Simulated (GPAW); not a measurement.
The system is TiAu.

```xyz
2
Lattice="2.9865 0.0000 0.0000 -1.4932 2.5864 0.0000 0.0000 0.0000 4.5540" Properties=species:S:1:pos:R:3 pbc="T T T"
Au    0.0000    0.0000    2.2770
Ti    1.4932    0.8621    0.0000
```

Measurements of this composition are mostly on another form, of space group No. 51.

```yaml
Program: GPAW 26.7.0
Task: relaxation of cell and atoms
Functional: LDA
Potentials_or_basis: the program's PAW data sets (release 1.2.1) made for this functional
Cutoff: 600 eV
Basis: pw
k_mesh: 7 × 7 × 4
Occupations: fermi-dirac, width 0.05 eV
Spin: no spin polarisation
```

At the start: pressure -10.3 GPa; volume 17.59 Å³/atom.

Task: How do energy, volume and symmetry change on relaxing?

Result: Over 9 steps the energy falls by 43.0 meV/atom and the volume is 16.22 Å³/atom (-7.8 %); space group P-6m2 (No. 187, to 0.05 Å).

The path:
| step | energy change (eV) | largest force (eV/Å) | pressure (GPa) | volume (Å³) |
| --- | --- | --- | --- | --- |
| 1 | 0.0000 | 0.0000 | -10.32 | 35.18 |
| 2 | -0.0445 | 0.0000 | -7.40 | 34.33 |
| 3 | -0.0795 | 0.0000 | 0.94 | 32.45 |
| 4 | -0.0810 | 0.0000 | -0.09 | 32.64 |
| 5 | -0.0816 | 0.0000 | -0.30 | 32.67 |
| 6 | -0.0858 | 0.0000 | -1.45 | 32.75 |
| 7 | -0.0863 | 0.0000 | -0.89 | 32.63 |
| 8 | -0.0860 | 0.0000 | 0.07 | 32.43 |
| 9 | -0.0860 | 0.0000 | -0.01 | 32.44 |

Final structure:
```
Au Ti
1.0
     2.87380    0.00000    0.00000
    -1.43690    2.48878    0.00000
     0.00000    0.00000    4.53566
Au Ti
1 1
Direct
  0.00000 0.00000 0.50000
  0.66667 0.33333 0.00000
```

Caveat: with these Cu and Au data sets, volumes or pressures lay over 1.5 % or 2 GPa off other programs in two to four cells of ten; the real-space grid changes only in steps as the cell moves.

Cost: the LDA cell relaxation behind this (2 atoms in its input) took 1.7 min (wall time) on one thread of Arm Neoverse V2. The host was shared, so the time is rough.
